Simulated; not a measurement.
A plane-wave DFT run (scalar-relativistic PAW potentials unless the input names others): input and command.

```yaml
crystal:
  lattice:
    - [-7.3704169265, 1.0e-10, -6.757906724]
    - [3.6852084633, 6.3829682948, -6.757906724]
    - [3.6852084632, -6.3829682949, -6.757906724]
  atoms:
    - { symbol: Zr, position: [0.4991788989, 1.0005005963, 0.4996321842] }
    - { symbol: Zr, position: [0.6697540994, 0.1709222911, 0.1596388563] }
    - { symbol: Zr, position: [0.1583674236, 0.1701927711, 0.669219202] }
    - { symbol: Zr, position: [0.669253642, 0.660192611, 0.6700603653] }
    - { symbol: Zr, position: [0.3322485065, 0.3336521507, 0.3327677902] }
    - { symbol: Zr, position: [-0.0044763318, 0.0069368866, -0.0042269938] }
    - { symbol: Zr, position: [0.8322980294, 0.8334506137, 0.332696865] }
    - { symbol: Zr, position: [0.50672302, 0.4978529059, -0.0032533787] }
    - { symbol: Zr, position: [0.3325293865, 0.8337897537, 0.833042874] }
    - { symbol: Zr, position: [0.9942792124, 0.4961073616, 0.5057827547] }
    - { symbol: Zr, position: [0.1652772564, 0.6665068822, 0.1659043463] }
    - { symbol: S, position: [0.4051549857, 0.2385923522, 0.5692847315] }
    - { symbol: S, position: [0.0703498178, 0.9032024309, 0.2391303882] }
    - { symbol: S, position: [0.238806799, 0.0715437767, 0.9048169625] }
    - { symbol: S, position: [0.7375089784, 0.0698401758, 0.4063893235] }
    - { symbol: S, position: [0.2379881275, 0.5714490796, 0.4025642194] }
    - { symbol: S, position: [0.903979643, 0.2284610034, 0.0801064431], spin: 0.333 }
    - { symbol: S, position: [0.5688492903, 0.9071012092, 0.7378478313] }
    - { symbol: S, position: [0.4014699136, 0.740764414, 0.0715230744] }
    - { symbol: S, position: [0.0793672677, 0.4044481757, 0.7270335511], spin: 0.333 }
    - { symbol: S, position: [0.9048103182, 0.7398287169, 0.5701385044] }
    - { symbol: S, position: [0.5700466742, 0.4061541949, 0.2403914677] }
    - { symbol: S, position: [0.7273578294, 0.5824759238, 0.904517529], spin: 0.333 }
    - { symbol: S, position: [0.7602343421, 0.4387588897, 0.5855007275], spin: 0.333 }
    - { symbol: S, position: [0.4262941355, 0.0956720298, 0.2629538048] }
    - { symbol: S, position: [0.5856952246, 0.2633245966, 0.9382850242], spin: 0.333 }
    - { symbol: S, position: [0.0946263944, 0.2608287764, 0.4254505235] }
    - { symbol: S, position: [0.5941214576, 0.7639635785, 0.426599024] }
    - { symbol: S, position: [0.2597169283, 0.4287070118, 0.0961123049] }
    - { symbol: S, position: [0.9372673433, 0.0856672908, 0.7614734811], spin: 0.333 }
    - { symbol: S, position: [0.7597824983, 0.9272555813, 0.0952763497] }
    - { symbol: S, position: [0.4258479258, 0.5959881429, 0.7613002032] }
    - { symbol: S, position: [0.2629709528, 0.9267391094, 0.5947162582] }
    - { symbol: S, position: [0.9270234139, 0.5971834405, 0.2589156089] }
    - { symbol: S, position: [0.0960117422, 0.7604348049, 0.9275591401] }
  host:
    lattice:
      - [3.6852084633, 0.0, 0.0]
      - [-1.8426042316, 3.1914841474, 0.0]
      - [0.0, 0.0, 6.757906724]
    atoms:
      - { symbol: Zr, position: [0.0, 0.0, 0.0] }
      - { symbol: S, position: [0.6666666667, 0.3333333333, 0.785683562] }
      - { symbol: S, position: [0.3333333333, 0.6666666667, 0.214316438] }
total_charge: -2
basis:
  ecutwfc: 420
  xc_grid: 2
kpoints:
  mp_grid: { grid: [2, 2, 2], shift: [0.5, 0.5, 0.5] }
hamiltonian:
  xc: pbe
scf:
  occupations: { method: fermi_dirac, width: 0.3 }
  n_extra_bands: 0
  max_iter: 80
output:
  forces: true
  eigenvalues: true
magnetization:
  spin_polarized: true
```

```bash
dft run input.yaml --threads 4 --pin off --max-ram 10240MiB --backend cpu --events-out ev --progress --plain --runs-dir out
```

Q: Will this input run?

A: The program refuses it, because of too few bands (scf.n_extra_bands: not typed → 0). Also changed, but not at fault: scf.occupations: {"method": "gaussian", "width": 0.01} → {"method": "fermi_dirac", "width": 0.3}. With the sound run's settings it is accepted.

Abridged log:
```
Error: inconsistent input (scf.n_extra_bands): n_bands = 139 cannot host the net starting moment |Σ_I m_I| = 1.9980 μB: with N_el = 278 the majority spin channel must hold (N_el + |M|)/2 = 139.9990 electrons at no more than one per band — at least 140 bands (139 bands cap the reachable moment at 2·n_bands − N_el = 0.0000 μB); raise scf.n_extra_bands until at least 140 bands are solved (omitted, it auto-derives to 194)
```